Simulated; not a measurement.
Crystal: VPt2.

```
CELL_PARAMETERS angstrom
-1.36500 1.90000 4.16150
1.36500 -1.90000 4.16150
1.36500 1.90000 -4.16150
ATOMIC_POSITIONS crystal
Pt 0.34100 0.34100 0.00000
Pt 0.65900 0.65900 0.00000
V 0.00000 0.00000 0.00000
```

```yaml
Program: an electronic-structure code
Task: single point
Functional: PBE
Potentials_or_basis: built-in PAW
Cutoff: "420 eV (not typed: the program's choice for these potentials)"
k_mesh: 12 × 12 × 12
Occupations: fermi-dirac, width 0.05 eV
Spin: collinear spin, ferromagnetic start
Starting_moments: "[0.0, 0.0, 2.0] μB"
```

On this cell: pressure 5.9 GPa; largest force 0.435 eV/Å; net moment 0.00 μB per cell; band gap on the k mesh none (metal or under the smearing width).

The same run follows on a disturbed copy (atoms moved at random, drawn with an rms of 0.05 Å):

```xyz
3
Lattice="-1.3650 1.9000 4.1615 1.3650 -1.9000 4.1615 1.3650 1.9000 -4.1615" Properties=species:S:1:pos:R:3 pbc="T T T"
Pt    0.0255   -0.0189    2.8241
Pt   -0.0050    0.0472    5.4890
V     0.0108   -0.0201    0.0511
```

Problem. What does the disturbed cell give?

Solution. The energy (extrapolated to zero smearing) moves by +10.2 meV/atom; pressure 6.4 GPa; largest force 0.831 eV/Å; net moment 0.00 μB per cell; band gap on the k mesh none (metal or under the smearing width).

Forces in eV/Å, atoms in the order of the input:
```
Pt  -0.122  0.382  0.040
Pt   0.133 -0.750  0.333
V   -0.011  0.368 -0.374
```

Stress tensor (GPa, compression positive):
```
 5.19 -0.24 -0.19
-0.24  6.03  0.85
-0.19  0.85  7.87
```

Caveats: the starting moments weren't kept.

Of two timed runs behind this (PBE single point; inputs of 3 atoms), the shorter took 32 s of wall time and the longer 3.2 min, on 2 threads of Arm Neoverse V1. Launch command: `dft run input.yaml --threads 2 --pin off --max-ram 5120MiB --backend cpu --events-out ev --progress --plain --runs-dir out`. The hosts were shared, so the times are rough. The program was a development build.
